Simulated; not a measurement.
GaGeTe:

```
Te Ge Ga
1.0
     2.03608    1.17553   12.00491
    -2.03608    1.17553   12.00491
     0.00000   -2.35107   12.00491
Te Ge Ga
2 2 2
Direct
  0.88637 0.88637 0.88637
  0.11363 0.11363 0.11363
  0.67776 0.67776 0.67776
  0.32224 0.32224 0.32224
  0.74541 0.74541 0.74541
  0.25459 0.25459 0.25459
```

The cell is a database's computed one.

```yaml
Program: an electronic-structure code
Task: relaxation of cell and atoms
Functional: PBEsol
Dispersion: D3(BJ)
Potentials_or_basis: built-in PAW
Cutoff: "420 eV (not typed: the program's choice for these potentials)"
k_mesh: 8 × 8 × 8
Occupations: fermi-dirac, width 0.05 eV
Spin: no spin polarisation
```

At the start: volume 28.73 Å³/atom.

Where does the relaxation end?

It ends after 7 steps and the volume is 26.05 Å³/atom (-9.3 %); space group R-3m (No. 166, to 0.05 Å).

Step by step:
| step | energy change (eV) | largest force (eV/Å) | volume (Å³) |
| --- | --- | --- | --- |
| 1 | 0.0000 | 0.0303 | 172.40 |
| 2 | -0.1203 | 0.0912 | 158.43 |
| 3 | -0.1397 | 0.1117 | 157.05 |
| 4 | -0.1454 | 0.0388 | 156.58 |
| 5 | -0.1459 | 0.0257 | 156.31 |
| 6 | -0.1460 | 0.0045 | 156.30 |
| 7 | -0.1433 | 0.0046 | 156.30 |

Final structure:
```
Te Ge Ga
1.0
     2.00197    1.15584   11.25797
    -2.00197    1.15584   11.25797
     0.00000   -2.31168   11.25797
Te Ge Ga
2 2 2
Direct
  0.87917 0.87917 0.87917
  0.12083 0.12083 0.12083
  0.67844 0.67844 0.67844
  0.32156 0.32156 0.32156
  0.74981 0.74981 0.74981
  0.25019 0.25019 0.25019
```

Caveat: the plane-wave basis is chosen anew once the cell has moved, so the energies of steps on either side of that aren't comparable; the PAW data sets come from PBE, with cores solved anew for the run's functional, which leaves a small shift of forces and pressure.

Cost: the PBEsol+D3(BJ) cell relaxation behind this (6 atoms in its input) needed 2 min (wall time) on 2 threads of Arm Neoverse V1, with a peak memory of 0.76 GiB. The command was `dft run input.yaml --threads 2 --pin off --max-ram 5632MiB --backend cpu --events-out ev --progress --plain --runs-dir out`. The host was shared, and the program was a development build.
